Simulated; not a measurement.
## CaZn: what symmetry allows forces and stress to be

```xyz
2
Lattice="2.3328 1.2988 2.5765 -2.3328 1.2988 2.5765 0.0000 -2.7573 2.6613" Properties=species:S:1:pos:R:3 pbc="T T T"
Ca   -0.0286    0.0000    0.0000
Zn    0.0286   -0.0798    3.9071
```

All numbers below come from DFT PBEsol, scalar-relativistic, plane waves, PAW.

Cutoff 420 eV; k points 10×10×10 on the computed 2-atom cell (Γ-centred); Gaussian smearing, width 0.10 eV; no spin polarisation.

This distorted cell has space group C2, with 2 operations.

**Question.** Without a calculation: in which directions can each atom feel a force?

**Answer.** A force must be left unchanged by every operation that keeps its atom in place, so it lies in the space that those operations leave fixed. Atoms that the group maps onto each other feel forces of one size.
| atom | site symmetry | operations at the site | equivalent to atom | allowed force (Cartesian) |
| --- | --- | --- | --- | --- |
| Ca1 | 2 | 2 | 1 | along (1.00, 0.00, 0.00) |
| Zn2 | 2 | 2 | 2 | along (1.00, 0.00, 0.00) |

That leaves 2 independent force components of 6, tied by 1 condition that the forces sum to zero, so 1 remains. A relaxation in this cell that keeps the symmetry moves the atoms in these directions alone.

**Question.** And the stress tensor?

**Answer.** It must be invariant under the point group, which leaves 4 independent components: xz, xy vanish.

**Question.** Do the computed values obey this?

**Answer.** Yes. Forces (eV/Å):
```
Ca1  0.170  0.000  0.000
Zn2 -0.170  0.000  0.000
```

Stress (GPa, compression positive, xx yy zz yz xz xy): 3.08 4.56 -2.71 1.11 0.00 0.00. The program imposes the same operations on density, forces and stress, so this confirms the analysis and is no independent test of the calculation.

Run time: the PBEsol single point behind this (2 atoms in its input) took 15 s on one thread (processor not recorded). The program was a development build.
